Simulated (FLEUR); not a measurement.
The system is CaF2 (Fluorite).

```
Ca F
1.0
     0.00000    2.73100    2.73100
     2.73100    0.00000    2.73100
     2.73100    2.73100    0.00000
Ca F
1 2
Direct
  0.00000 0.00000 0.00000
  0.75000 0.75000 0.75000
  0.25000 0.25000 0.25000
```

* Program: FLEUR MaX-R8.1 (later development tree)
* Task: single point
* Functional: PBE
* Potentials or basis: all-electron
* Basis: FLAPW
* Kmax: 4.32 1/bohr
* k mesh: 8 × 8 × 8
* Occupations: fermi-dirac, width 0.05 eV
* Spin: no spin polarisation
* Gmax: 13.4 1/bohr
* Muffin-tin radii: Ca 2.27, F 1.74 bohr
* lmax: Ca 9, F 8
* Local orbitals a species: Ca 5, F 3
* Max iterations: 60
* Mixing factor: 0.05
* Mixer: Anderson
* Mixer history: 15
* Density convergence: 1e-05 me/bohr^3

On this cell: largest force zero by symmetry; band gap on the k mesh 7.29 eV, indirect (least direct gap 7.54 eV).

The same run follows on a disturbed copy (atoms moved at random, drawn with an rms of 0.05 Å):

```
Ca F
1.0
     0.00000    2.73100    2.73100
     2.73100    0.00000    2.73100
     2.73100    2.73100    0.00000
Ca F
1 2
Direct
  0.01836 0.99261 0.98939
  0.74299 0.75433 0.75807
  0.25247 0.23975 0.24184
```

Question: What changes?

Answer: The energy moves by +7.9 meV/atom; largest force 0.407 eV/Å; band gap on the k mesh 7.26 eV, indirect (least direct gap 7.52 eV).

Forces on the atoms (eV/Å):
```
Ca   0.181 -0.151 -0.210
F   -0.401  0.024  0.065
F    0.219  0.127  0.147
```

A k mesh can miss the band edges.

Timing: of two timed runs behind this (PBE single point; inputs of 3 atoms), the shorter took 35 s of wall time and the longer 19 min, on one thread of Arm Neoverse V2. Launch command: `inpgen -f crystal.txt -profile fastHighL; fleur_MPI`. The hosts were shared, so the times are rough.
